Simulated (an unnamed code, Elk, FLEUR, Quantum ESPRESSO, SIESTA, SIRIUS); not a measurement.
## InP: programs and potentials compared

```
In P
1.0
     0.00000    2.93050    2.93050
     2.93050    0.00000    2.93050
     2.93050    2.93050    0.00000
In P
1 1
Direct
  0.00000 0.00000 0.00000
  0.75000 0.75000 0.75000
```

Alike in all runs: task equation of state; functional LDA; k mesh 8 × 8 × 8; occupations fermi-dirac, width 0.05 eV; no spin polarisation; no spin-orbit coupling. LDA stands for any of its common fits.

| program and potentials | plane-wave cutoff (eV) | notes | equilibrium volume (Å³/atom) | bulk modulus (GPa) |
| --- | --- | --- | --- | --- |
| unnamed code, all-electron LAPW, scalar-relativistic | - | - | 24.73 | 71.3 |
| SIESTA, files PseudoDojo sr-lda-0.4.1-standard, DZP (energy shift 0.003 Ry; two zetas on semicore shells) | - | atomic basis | 24.80 | 72.5 |
| Elk, all-electron APW+lo, large basis | - | - | 24.73 | 71.2 |
| Quantum ESPRESSO, PseudoDojo 0.4.1 SR LDA standard | 952 | - | 24.67 | 71.3 |
| FLEUR, all-electron, FLAPW | - | - | 24.72 | 71.4 |
| SIRIUS, all-electron FP-LAPW, apw+lo standard | - | - | 24.72 | 72.2 |

The equilibrium volume spans 24.67 (Quantum ESPRESSO, PseudoDojo 0.4.1 SR LDA standard) to 24.80 Å³/atom (SIESTA, files PseudoDojo sr-lda-0.4.1-standard, DZP (energy shift 0.003 Ry; two zetas on semicore shells)), with all-electron results at 24.72 to 24.73. The bulk modulus spans 71.2 (Elk, all-electron APW+lo, large basis) to 72.5 GPa (SIESTA, files PseudoDojo sr-lda-0.4.1-standard, DZP (energy shift 0.003 Ry; two zetas on semicore shells)), with all-electron results at 71.2 to 72.2. Rows in atomic bases carry the error of their basis and grid, which can be large.

Differences between rows come from potentials, basis sets and numerical settings, since the functional is the same but for its coding. Runs on potential files found faulty are left out.

Wall-clock times with 2 atoms in the input: LDA equation of state in the unnamed code, 2.8 min on one thread. The times give a sense of scale. The hosts were shared, and the unnamed code was a development build. The version of Quantum ESPRESSO was 7.5.
